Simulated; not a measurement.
# A series in volume scale on BAs

Results calculated with an electronic-structure code, not measured. Free energy against uniform scaling of the volume at fixed shape and fractions; periodic cell, basis, potentials, k mesh and filling as listed.

The cell before it is scaled or strained (space group P6_3mc, No. 186):
```
BAs
1.0
      3.3909     0.0000     0.0000
     -1.6955     2.9366     0.0000
      0.0000     0.0000     5.6095
B As
2 2
Direct
  0.33333 0.66667 0.37468
  0.66667 0.33333 0.87468
  0.33333 0.66667 0.00032
  0.66667 0.33333 0.50032
```

Settings of every row: functional PBEsol; dispersion none; potentials PAW; wave cutoff 500 eV; density cutoff 2000 eV; k mesh 6x6x4; k shift 0x0x0; occupations fixed; smearing width 0 eV; spin none.

Limits: the cell comes from a prototype or a list of computed structures and needn't be the stable phase.

| row | volume scale | V (Å³/atom) | energy above lowest point (meV/atom) |
| --- | --- | --- | --- |
| 1 | 0.92 | 12.847 | 16.6 |
| 2 | 0.9467 | 13.22 | 3.2 |
| 3 | 0.9733 | 13.592 | 0 |
| 4 | 1 | 13.964 | 5.6 |
| 5 | 1.0267 | 14.337 | ? |
| 6 | 1.0533 | 14.709 | 38.9 |
| 7 | 1.08 | 15.082 | 64.6 |

Question: what energy above lowest point should row 5 give?

Worked fit of energy above lowest point. Take u = (V_r/V)^(2/3) − 1 with V_r = 13.778 Å³ an atom, which is twice the finite (Eulerian) strain; such expansions in the strain, on which the Birch-Murnaghan equation of state is built, carry the rest volume and the bulk modulus. The shown rows have u = 0.04775, 0.02794, 0.0091, -0.0089, -0.04265, -0.0585. Least squares give energy above lowest point = 1.79 − 312.5 × u + 13028 × u² meV/atom; a straight line predicts inner rows, each left out in turn, worse (root mean square 14 against 0.07 meV/atom). The rows lie off it by 0.0, 0.0, 0.0, 0.0, 0.1, -0.1. Its lowest point lies at u = 0.0120, or V = 13.53 Å³ an atom, and the curvature there gives the bulk modulus at fixed shape and fractions, B = (4/9)(1 + u)² E″(u)/V = 140 GPa. Letting shape and atoms relax would as a rule lower it, by much in layered, chain or molecular crystals. The withheld row has u = -0.02617, so the fit gives 1.79 − 312.5 × (-0.02617) + 13028 × (-0.02617)² = 18.9 meV/atom.

The calculation gave 18.9 meV/atom. The fit meets it to the printed digit.

Time and hardware: 7 timed runs behind this (inputs of 4 atoms) took 1.7 to 2.4 s of wall time each (median 1.9 s), on one thread of Intel Xeon at 2.3 GHz. The hosts were shared with other jobs. The program was a development build.
